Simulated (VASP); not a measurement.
# HfS2 in VASP: single point with PBE

Aim: the single point of HfS2 with PBE.

All numbers are computed with VASP 6.6.1; they aren't measurements. Logs are shortened: lines on timing, memory, paths and dates and some standing lists are left out, and cuts for length are marked.

### Step 1. The slab as given

The cell holds a slab with vacuum, 3 atoms: a = 3.640 Å, b = 3.640 Å, c = 20.859 Å, α = 90.00°, β = 90.00°, γ = 120.00°.

### Step 2. Single point, PBE

File INCAR:

```
PREC = Accurate
ENCUT = 460
EDIFF = 1E-7
ISMEAR = 0
SIGMA = 0.05
LREAL = False
LASPH = True
NELM = 120
ALGO = Normal
ISIF = 2
LWAVE = False
LCHARG = False
LDIPOL = True
IDIPOL = 3
DIPOL = 0.5 0.5 0.500
GGA = PE
NBANDS = 22
LVHAR = True
LVACPOTAV = True
```

File KPOINTS:

```
regular mesh
0
Gamma
  9 9 1
```

File POSCAR:

```
HfS2
1.0
    3.6396641800      0.0000000000      0.0000000000
   -1.8198320900      3.1520416400      0.0000000000
    0.0000000000      0.0000000000     20.8588062136
S Hf
2 1
Direct
    0.6666666667      0.3333333333      0.4314724394
    0.3333333333      0.6666666667      0.5685275606
    0.0000000000      0.0000000000      0.5000000000
```

Potentials or basis: VASP PAW PBE potentials, release 64 (S, Hf_pv).

Launch:

```sh
$ cat potpaw_PBE.64/S/POTCAR potpaw_PBE.64/Hf_pv/POTCAR > POTCAR
$ mpirun -np 1 vasp_std > vasp.out
```

OUTCAR:

```text
PREC = Accurate
   ENCUT = 460
   EDIFF = 1E-7
   ISMEAR = 0
   LREAL = False
   LASPH = True
   NELM = 120
   ISIF = 2
   GGA = PE

 Found     12 irreducible k-points:

 Following reciprocal coordinates:
            Coordinates               Weight
  0.000000  0.000000  0.000000      1.000000
  0.111111  0.000000  0.000000      6.000000
  0.222222 -0.000000  0.000000      6.000000
  0.333333 -0.000000  0.000000      6.000000
  0.444444 -0.000000  0.000000      6.000000
  0.111111  0.111111  0.000000      6.000000
   k-points           NKPTS =     12   k-points in BZ     NKDIM =     12   number of bands    NBANDS=     22
   number of dos      NEDOS =    301   number of ions     NIONS =      3
   total plane-waves  NPLWV = 117600
   dimension x,y,z NGX =    28 NGY =   28 NGZ =  150
   dimension x,y,z NGXF=    56 NGYF=   56 NGZF=  300
   ions per type =               2   1
   NGX,Y,Z   is equivalent  to a cutoff of  12.79, 12.79, 11.96 a.u.
   NGXF,Y,Z  is equivalent  to a cutoff of  25.58, 25.58, 23.91 a.u.
 SYSTEM =  unknown system
   PREC   = accura    normal or accurate (medium, high low for compatibility)
   ISTART =      0    job   : 0-new  1-cont  2-samecut
   ICHARG =      2    charge: 1-file 2-atom 10-const
   ISPIN  =      1    spin polarized calculation?
   LNONCOLLINEAR =      F non collinear calculations
   LSORBIT =      F    spin-orbit coupling
   LASPH  =      T    aspherical Exc in radial PAW
   ENCUT  =  460.0 eV  33.81 Ry    5.81 a.u.   6.36  6.36 36.48*2*pi/ulx,y,z
   NELM   =    120;   NELMIN=  2; NELMDL= -5     # of ELM steps
   EDIFF  = 0.1E-06   stopping-criterion for ELM
   LREAL  =      F    real-space projection
   EDIFFG = 0.1E-05   stopping-criterion for IOM
   NSW    =      0    number of steps for IOM
   IBRION =     -1    ionic relax: 0-MD 1-quasi-New 2-CG
   NFREE  =      0    steps in history (QN), initial steepest desc. (CG)
   ISIF   =      2    stress and relaxation
   ISYM   =      2    0-nonsym 1-usesym 2-fastsym
   POTIM  = 0.5000    time-step for ionic-motion
   TEBEG  =    0.0;   TEEND  =   0.0 temperature during run
   PSTRESS=    0.0 pullay stress
   NELECT =      22.0000    total number of electrons
   NUPDOWN=      -1.0000    fix difference up-down
   EMIN   =  10.00;   EMAX   =-10.00  energy-range for DOS
   EFERMI =   0.00;   METHOD = LEGACY
   ISMEAR =     0;   SIGMA  =   0.05  broadening in eV -4-tet -1-fermi 0-gaus
   EFERMI_NEDOS =   21; number of points for ismear=-14 and -15
   IALGO  =     38    algorithm
   IMIX   =      4    mixing-type and parameters
     AMIX     =   0.40;   BMIX     =  1.00
     AMIX_MAG =   1.60;   BMIX_MAG =  1.00
  volume/ion in A,a.u.               =      79.77       538.29
  Fermi-wavevector in a.u.,A,eV,Ry     =   0.738870  1.396262  7.427817  0.545929
  Thomas-Fermi vector in A             =   1.832897
   LORBIT       =      0    0 simple, 1 ext, 2 COOP (PROOUT), +10 PAW based schemes
   GGA     = PE    functional components
   LHFCALC =     F    Hartree Fock is set to
   AEXX    =    0.0000 exact exchange contribution
   IVDW    =     0    specifies the selected vdW correction
   LEPSILON=     F    determine dielectric tensor
   LRPA    =     F    only Hartree local field effects (RPA)
 non-spin polarized calculation
 Gauss-broadening in eV      SIGMA  =   0.05
  energy-cutoff  :      460.00
  volume of cell :      239.30
 maximum number of plane-waves:      5399
 NGX is ok and might be reduce to    28
   NGX = 13   NGY = 13   NGZ = 73

 number of electron      21.9999996 magnetization

 dipolmoment           0.000000      0.000000     -0.000000 electrons x Angstroem

 Free energy of the ion-electron system (eV)
  ---------------------------------------------------
  ext. energy  EPLUGINS =         0.00000000
  ---------------------------------------------------
  free energy    TOTEN  =       -22.91945151 eV

  energy without entropy =      -22.91945151  energy(sigma->0) =      -22.91945151

 E-fermi :  -3.4492     XC(G=0):  -3.1496

 val. band max:       -3.7302426232   @ k =   0.0000   0.0000   0.0000
 cond. band min:      -2.3655071069   @ k =   0.4444  -0.0000   0.0000
 fundamental gap:      1.3647355163
 Fermi energy:        -3.4492330492

 k-point     1 :       0.0000    0.0000    0.0000
  band No.  band energies     occupation
      1     -34.3536      2.00000
      2     -34.2387      2.00000
      3     -34.2387      2.00000
      4     -16.5432      2.00000
      5     -15.1086      2.00000
      6      -7.7464      2.00000
      7      -6.3789      2.00000
      8      -6.3789      2.00000
      9      -4.5608      2.00000
     10      -3.7302      2.00000
     11      -3.7302      2.00000
     12      -1.6397      0.00000
     13      -1.6397      0.00000
     14      -0.8455      0.00000
     15       1.6525      0.00000
     16       2.1081      0.00000
     17       2.1081      0.00000
     18       2.2730      0.00000
     19       2.5163      0.00000
     20       2.8069      0.00000
     21       3.7489      0.00000
     22       3.9325      0.00000

 k-point     2 :       0.1111    0.0000    0.0000
  band No.  band energies     occupation
      1     -34.3493      2.00000
      2     -34.2611      2.00000
      3     -34.2437      2.00000
      4     -16.4020      2.00000
      5     -15.1212      2.00000
      6      -7.5945      2.00000
      7      -6.6441      2.00000
      8      -6.3046      2.00000
      9      -4.5480      2.00000
     10      -4.2973      2.00000
     11      -4.0506      2.00000
     12      -1.6319      0.00000
     13      -1.2261      0.00000
     14      -0.5772      0.00000
     15       1.4460      0.00000
     16       2.0301      0.00000
     17       2.0487      0.00000
     18       2.5652      0.00000
     19       3.0292      0.00000
     20       3.3848      0.00000
     21       3.9772      0.00000
     22       4.1699      0.00000

 k-point     3 :       0.2222   -0.0000    0.0000
  band No.  band energies     occupation
      1     -34.3388      2.00000
      2     -34.3170      2.00000
      3     -34.2565      2.00000
      4     -16.0273      2.00000
      5     -15.1486      2.00000
      6      -7.2905      2.00000
      7      -6.9595      2.00000
      8      -6.1513      2.00000
      9      -5.8452      2.00000
     10      -4.5332      2.00000
     11      -4.1482      2.00000
     12      -1.9162      0.00000
     13      -0.5162      0.00000
     14      -0.0870      0.00000
     15       1.2617      0.00000
     16       2.0310      0.00000
     17       2.8528      0.00000
     18       3.2004      0.00000
     19       3.6784      0.00000
     20       4.0704      0.00000
     21       4.4782      0.00000
     22       4.6890      0.00000

 k-point     4 :       0.3333   -0.0000    0.0000
  band No.  band energies     occupation
      1     -34.3807      2.00000
      2     -34.3256      2.00000
      3     -34.2708      2.00000
      4     -15.5971      2.00000
      5     -15.1309      2.00000
      6      -7.7201      2.00000
      7      -6.9091      2.00000
      8      -6.1918      2.00000
      9      -6.0835      2.00000
     10      -4.7731      2.00000
     11      -4.5425      2.00000
     12      -2.2168      0.00000
     13       0.0326      0.00000
     14       0.2952      0.00000
     15       2.0457      0.00000
     16       2.2979      0.00000
     17       2.9603      0.00000
     18       3.9317      0.00000
     19       3.9760      0.00000
     20       4.3792      0.00000
     21       4.7009      0.00000
     22       5.6585      0.00000

 k-point     5 :       0.4444   -0.0000    0.0000
  band No.  band energies     occupation
      1     -34.4212      2.00000
      2     -34.3176      2.00000
      3     -34.2802      2.00000
      4     -15.4250      2.00000
      5     -14.9639      2.00000
      6      -8.3524      2.00000
      7      -6.7576      2.00000
      8      -6.1205      2.00000
      9      -5.9548      2.00000
     10      -4.9391      2.00000
     11      -4.7930      2.00000
     12      -2.3655      0.00000
     13       0.3561      0.00000
     14       0.4390      0.00000
     15       2.5524      0.00000
     16       2.5766      0.00000
     17       3.0888      0.00000
     18       3.3566      0.00000
     19       5.0616      0.00000
     20       5.1099      0.00000
     21       5.8270      0.00000
     22       5.9599      0.00000

 k-point     6 :       0.1111    0.1111    0.0000
  band No.  band energies     occupation
      1     -34.3418      2.00000
      2     -34.2984      2.00000
      3     -34.2546      2.00000
      4     -16.1424      2.00000
      5     -15.1425      2.00000
      6      -7.3292      2.00000
      7      -6.9148      2.00000
      8      -6.2471      2.00000
      9      -5.3743      2.00000
     10      -4.6306      2.00000
     11      -4.1171      2.00000
     12      -1.3202      0.00000
     13      -1.2445      0.00000
     14      -0.0886      0.00000
     15       1.3586      0.00000
     16       1.6652      0.00000
     17       2.6795      0.00000
     18       3.0284      0.00000
     19       3.4943      0.00000
     20       4.3325      0.00000
     21       4.4198      0.00000
     22       4.5846      0.00000

 [... further k-points ...]

------------------------ aborting loop because EDIFF is reached ----------------------------------------

  FORCE on cell =-STRESS in cart. coord.  units (eV):
  Direction    XX          YY          ZZ          XY          YZ          ZX
  --------------------------------------------------------------------------------------
  -------------------------------------------------------------------------------------
  Total        0.4075029      0.4075029      0.5469457      0.0000000      0.0000000     -0.0000000
  in kB        2.7283403      2.7283403      3.6619472      0.0000000      0.0000000     -0.0000000
  external PRESSURE =       3.0395426 kB  Pullay stress =       0.0000000 kB

 VOLUME and BASIS-vectors are now :
 -----------------------------------------------------------------------------
  energy-cutoff  :      460.00
  volume of cell :      239.30
      direct lattice vectors                 reciprocal lattice vectors
     3.639664180  0.000000000  0.000000000     0.274750623  0.158627346  0.000000000
    -1.819832090  3.152041640  0.000000000     0.000000000  0.317254692  0.000000000
     0.000000000  0.000000000 20.858806214     0.000000000  0.000000000  0.047941382

 POSITION                                       TOTAL-FORCE (eV/Angst)
 -----------------------------------------------------------------------------------
      1.81983      1.05068      9.00000        -0.000000      0.000000     -0.201417
     -0.00000      2.10136     11.85881         0.000000     -0.000000      0.201417
      0.00000      0.00000     10.42940        -0.000000      0.000000      0.000000
 -----------------------------------------------------------------------------------
    total drift:                                0.000000     -0.000000      0.000000

  FREE ENERGIE OF THE ION-ELECTRON SYSTEM (eV)
  ---------------------------------------------------
  free  energy   TOTEN  =       -22.9194515144 eV

  energy  without entropy=      -22.9194515144  energy(sigma->0) =      -22.91945151

 vacuum level on the upper side and lower side of the slab         2.669         2.669
```

It took 56 s on 1 thread of Intel Xeon 6975P-C (Granite Rapids), shared host; peak memory 0.32 GiB.

These settings aren't checked as converged: the numbers below hold their error.

What came out:

```
Free energy                            : -22.9195 eV
Largest force                          : 0.201 eV/Å
Band gap on the k mesh                 : 1.36 eV, indirect (least direct gap 2.09 eV)
Ionisation potential of the upper face : 6.40 eV
```

Caveat: spin-orbit coupling is left out, which moves the levels of the heavy elements.
